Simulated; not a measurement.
GeSe under changes of volume

One of the cells (22.567 Å³/atom); the others are scaled copies at fixed shape and fractional positions:

```xyz
8
Lattice="10.7900 0.0000 0.0000 0.0000 3.8200 0.0000 0.0000 0.0000 4.3800" Properties=species:S:1:pos:R:3 pbc="T T T"
Se    1.5969    0.9550    2.2031
Se    6.9919    0.9550    4.3669
Se    3.7981    2.8650    0.0131
Se    9.1931    2.8650    2.1769
Ge    9.4844    0.9550    0.4643
Ge    4.0894    0.9550    1.7257
Ge    6.7006    2.8650    2.6543
Ge    1.3056    2.8650    3.9157
```

```yaml
Program: an electronic-structure code
Functional: PBE
Potentials_or_basis: built-in PAW earlier set
Cutoff: 580 eV
Density_cutoff: 2320 eV
k_mesh: 3 × 7 × 6
Occupations: fermi-dirac, width 0.05 eV
Spin: no spin polarisation
```

```csv
volume (Å³/atom),energy over the lowest point (meV/atom),pressure (GPa),gap on the mesh (eV),largest force (eV/Å)
21.213,57.53,7.9,0.49,0.647
21.664,37.82,6.2,0.54,0.484
22.115,22.70,4.6,0.59,0.349
22.567,11.74,3.2,0.64,0.252
23.018,?,?,?,?
23.469,0.73,0.8,0.72,0.147
23.921,0.00,-0.3,0.76,0.225
```

**Question.** What does the run at 23.018 Å³/atom give?

**Answer.** Energy over the lowest point 4.54 meV/atom; pressure 1.9 GPa; gap on the mesh 0.68 eV; largest force 0.178 eV/Å.

Worked out: A Birch-Murnaghan fit of order 3 (a polynomial in V^(-2/3)) to the other rows has its minimum at 23.81 Å³/atom with B0 = V·E''(V) = 53 GPa and B' = 4.3 at fixed shape and positions, which overstates the stiffness. It gives 4.54 meV/atom at 23.018 Å³/atom, against the run's 4.54, and -dE/dV = 1.9 GPa, against 1.9. A straight line through the other rows of the gap, of slope 2.24 eV per unit of ln V, gives 0.68 eV, against the run's 0.68.

Energies are extrapolated to zero smearing.

Caveats: odd divisions of the mesh miss points on the zone boundary, where band edges often lie, so the gap on the mesh can be too wide.

A mesh can miss the band edges. Spin-orbit coupling on Ge, Se is left out.

Run times: 7 timed runs behind this (PBE single point; inputs of 8 atoms) took 28 to 43 s of wall time each (median 33 s), on 2 threads of Arm Neoverse V1. Launch command: `dft run input.yaml --threads 2 --pin off --max-ram 5120MiB --backend cpu --events-out ev --progress --plain --runs-dir out`. The hosts were shared, and the program was a development build.
